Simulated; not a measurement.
Put InTe in P6/mmm (No. 191): In on 1a; Te on 1b.

These are results of DFT PBE, scalar-relativistic, plane waves, PAW, not measurements. Cutoff 420 eV, Γ-centred mesh, Gaussian smearing, no spin polarisation.

Energies over the elements count from the elements' standard structures at the same level, with no fitted energy shifts.

Q: Which cell and coordinates does it relax to?

A:

Space group P6/mmm (No. 191). a = 3.291 Å, b = 3.291 Å, c = 6.337 Å, α = 90.00°, β = 90.00°, γ = 120.00°
```
atom  site  symmetry       x       y       z
  In    1a     6/mmm  0.0000  0.0000  0.0000
  Te    1b     6/mmm  0.0000  0.0000  0.5000
```

In is surrounded by 2 Te at 3.17 Å and 6 In at 3.29 Å; Te is surrounded by 2 In at 3.17 Å and 6 Te at 3.29 Å. Another local minimum with the same sites may exist.

Q: And its energy and gap?

A: The formation energy is +0.02 eV/atom and the gap on the 18×18×10 mesh of the 2-atom cell is 0 eV (a metal). The formation energy is too near zero to say whether this cell lies below the elements.

The last run used Gaussian smearing of 0.10 eV. For metals, differences of a few meV/atom aren't resolved. These runs have no spin–orbit coupling, which can matter for Te. An odd number of electrons in the primitive cell allows no gap without spin; a larger cell or a magnetic state could open one. The cell is a metal run without spin; a magnetic state may lie lower. The reference form of Te is held partly by dispersion forces, which this level lacks. A structure relaxed within its symmetry needn't be a true minimum. Another cell of InTe relaxed alike, in Fm-3m (a cell as deposited in COD), lies 0.31 eV/atom lower, so this cell isn't the stable form at this level.

Wall-clock times with 2 atoms in the input, where recorded: PBE single point, 1.9 s; PBE cell relaxation (3 runs), 13 to 45 s each. They ran on one thread of Arm Neoverse V2. Launch command: `dft run input.yaml --threads 1 --pin off --max-ram 2560MiB --backend cpu --events-out ev --progress --plain --runs-dir out`. The times give a sense of scale, and aren't a controlled comparison. The hosts were shared, and the program was a development build.
